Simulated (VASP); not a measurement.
**LiMnSe2 under changes of volume**

One of the cells (23.142 Å³/atom); the others are scaled copies at fixed shape and fractional positions:

```xyz
4
Lattice="4.0199 0.0000 0.0000 -2.0099 3.4813 0.0000 0.0000 0.0000 6.6147" Properties=species:S:1:pos:R:3 pbc="T T T"
Se    2.0099    1.1604    3.2628
Se    0.0000    2.3209    6.5525
Mn    0.0000    2.3209    2.2599
Li    0.0000    0.0000    5.4419
```

The cell comes from a database or a generator and needn't be the stable form of this composition.

| Item | Value |
| --- | --- |
| Program | VASP 6.6.1 |
| Functional | PBE |
| Potentials or basis | VASP PAW PBE potentials, release 64 (Se, Mn_pv, Li_sv) |
| Cutoff | 520 eV |
| k mesh | 8 × 8 × 4 |
| Occupations | fermi-dirac, width 0.05 eV |
| Spin | collinear spin, ferromagnetic start |
| Starting moments | [0.0, 0.0, 4.0, 0.0] μB |

| volume (Å³/atom) | energy over the lowest point (meV/atom) | largest force (eV/Å) |
| --- | --- | --- |
| 21.327 | 9.90 | 0.320 |
| 21.781 | 3.45 | 0.205 |
| 22.235 | 0.00 | 0.100 |
| 23.142 | 0.88 | 0.086 |
| 23.596 | 4.69 | 0.159 |
| 24.050 | ? | ? |

What does the run at 24.050 Å³/atom give?

Energy over the lowest point 10.45 meV/atom; largest force 0.230 eV/Å.

Worked out: A Birch-Murnaghan fit of order 3 (a polynomial in V^(-2/3)) to the other rows has its minimum at 22.60 Å³/atom with B0 = V·E''(V) = 43 GPa and B' = 4.4 at fixed shape and positions, which overstates the stiffness. It gives 10.44 meV/atom at 24.050 Å³/atom, against the run's 10.45.

Energies are extrapolated to zero smearing.

Caveats: the cutoff is under 1.25 times the usual one of these potentials, so pressure, stress and relaxed cells hold a basis-set (Pulay) error; a cell with one magnetic atom can't hold antiferromagnetic order, which such compounds often take.

Cost: 6 timed runs behind this (PBE equation of state; inputs of 4 atoms) took 2.8 to 3.3 min of wall time each (median 3.1 min), on one MPI rank of Intel Xeon Platinum 8488C (Sapphire Rapids). Launch command: `mpirun -np 1 vasp_std > vasp.out`. The hosts were shared with other jobs.
